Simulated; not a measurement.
## InCo3N: the effect of starting spin order

InCo3N:

```
In Co N
1.0
     3.82710    0.00000    0.00000
     0.00000    3.82710    0.00000
     0.00000    0.00000    3.82710
In Co N
1 3 1
Cartesian
  0.0000 0.0000 0.0000
  0.0000 1.9136 1.9136
  1.9136 0.0000 1.9136
  1.9136 1.9136 0.0000
  1.9136 1.9136 1.9136
```

The cell comes from a database or a generator and needn't be the stable form of this composition.

Alike in all runs:

| Item | Value |
| --- | --- |
| Program | unnamed code |
| Task | single point |
| Functional | PBEsol |
| Potentials or basis | built-in PAW |
| Cutoff | 420 eV (not typed: the program's choice for these potentials) |
| k mesh | 5 × 5 × 5 |
| Occupations | fermi-dirac, width 0.05 eV |

```tsv
starting spin order	energy over the lowest run (meV/atom)	final net moment (μB)	final largest site moment (μB)
non-magnetic	?	?	?
ferromagnetic	0.0	2.62	0.83
antiferromagnetic	0.0	2.62	0.83
ferrimagnetic	0.0	2.62	0.83
random collinear	0.0	-2.62	0.83
```

Task: What does the run with starting spin order non-magnetic give?

Result: Energy over the lowest run 33.2 meV/atom; final net moment 0.00 μB; final largest site moment 0.00 μB.

Caveats: the starting moments weren't kept (some runs).

Timing: 5 timed runs behind this (PBEsol single point; inputs of 5 atoms) needed 2.2 to 15 s of wall time each (median 9 s), on 2 threads of Arm Neoverse V1. Launch command: `dft run input.yaml --threads 2 --pin off --max-ram 5632MiB --backend cpu --events-out ev --progress --plain --runs-dir out`. The hosts were shared with other jobs. The program was a development build.
